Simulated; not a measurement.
ZnS (Wurtzite-2H): the effect of functional

Crystal: ZnS (Wurtzite-2H).

```
Zn S
1.0
     3.81100    0.00000    0.00000
    -1.90550    3.30042    0.00000
     0.00000    0.00000    6.23400
Zn S
2 2
Cartesian
  1.9055 1.1001 3.1170
  0.0000 2.2003 0.0000
  1.9055 1.1001 5.5171
  0.0000 2.2003 2.4001
```

Alike in all runs:

| Quantity | Value |
| --- | --- |
| Program | unnamed code |
| Task | band structure |
| Potentials or basis | all-electron LAPW, scalar-relativistic |
| Basis error allowed | 0.002 eV/atom |
| k mesh | 8 × 8 × 5 |
| Occupations | fermi-dirac, width 0.05 eV |
| Spin | no spin polarisation |

```csv
functional,cutoff,gap on the mesh (eV),pressure (GPa),largest force (eV/Å)
PBEsol,264 eV (chosen from the basis error),?,?,?
LDA,265 eV (chosen from the basis error),1.99,-3.9,0.30
r2SCAN,264 eV (chosen from the basis error),2.83,0.2,0.32
```

What does the run with functional PBEsol give?

gap on the mesh 2.11 eV; pressure -1.3 GPa; largest force 0.31 eV/Å.

Wall times with 4 atoms in the input: LDA band structure, 51 s; r2SCAN band structure, 51 s; PBEsol band structure, 53 s. They ran on 2 threads of AMD EPYC 7R43 (Zen 3). Each time covers all that its run computed. The hosts were shared with other jobs. The program was a development build.
